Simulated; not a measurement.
Method: DFT PBE, scalar-relativistic, plane waves, PAW. All cells share a 420 eV cutoff and Γ-centred k meshes spaced at most about 0.3 Å⁻¹ (2π included). No spin polarisation.

All energies are static (0 K, no zero-point motion).

Two relaxed structures of RbBH4:

1.

```
Rb B H
1.0
     4.51946   -2.60691    0.00000
     4.51946    2.60691    0.00000
    -2.99729    0.00000    4.27040
Rb B H
1 1 4
Direct
  0.18103 0.18103 0.87526
  0.43087 0.43087 0.62447
  0.14181 0.52774 0.52865
  0.52727 0.52727 0.52787
  0.52774 0.14181 0.52865
  0.52677 0.52677 0.91301
```

2.

```
Rb B H
1.0
     0.00000    3.51718    3.51718
     3.51718    0.00000    3.51718
     3.51718    3.51718    0.00000
Rb B H
1 1 4
Direct
  0.00000 0.00000 0.00000
  0.50000 0.50000 0.50000
  0.39896 0.80313 0.39896
  0.39896 0.39896 0.80313
  0.39896 0.39896 0.39896
  0.80313 0.39896 0.39896
```

Task: Which would you expect to be lower, and how large is the difference?

Result: Cell 2 is lower, by 11 meV/atom. Cell 1 has space group Cm (No. 8), 16.8 Å³/atom and a gap of 5.77 eV on its mesh; cell 2 has space group F-43m (No. 216), 14.5 Å³/atom and a gap of 6.11 eV. The denser one is the lower, and pressure would at first widen the difference. In cell 1, Rb has 12 H at 3.02 Å and 4 B at 3.19–3.20 Å; B has 4 H at 1.23 Å and 4 Rb at 3.19–3.20 Å; H on a site of symmetry 1 is surrounded by 1 B at 1.23 Å, 3 H at 2.01 Å and 3 Rb at 3.02 Å; 2 more sites not described. In cell 2, around Rb lie 12 H at 2.98 Å; B has 4 H at 1.23 Å; H has 1 B at 1.23 Å, 3 H at 2.01 Å, 3 H at 2.96 Å and 3 Rb at 2.98 Å. Origin: cell 1, invented, then shaken at random and relaxed again; cell 2, reached from a Materials Project cell.

Kohn–Sham gaps at this level usually fall short of measured ones. With hydrogen, zero-point motion can shift such differences by 10 meV/atom or more. Cells relaxed within their symmetry can be saddle points.
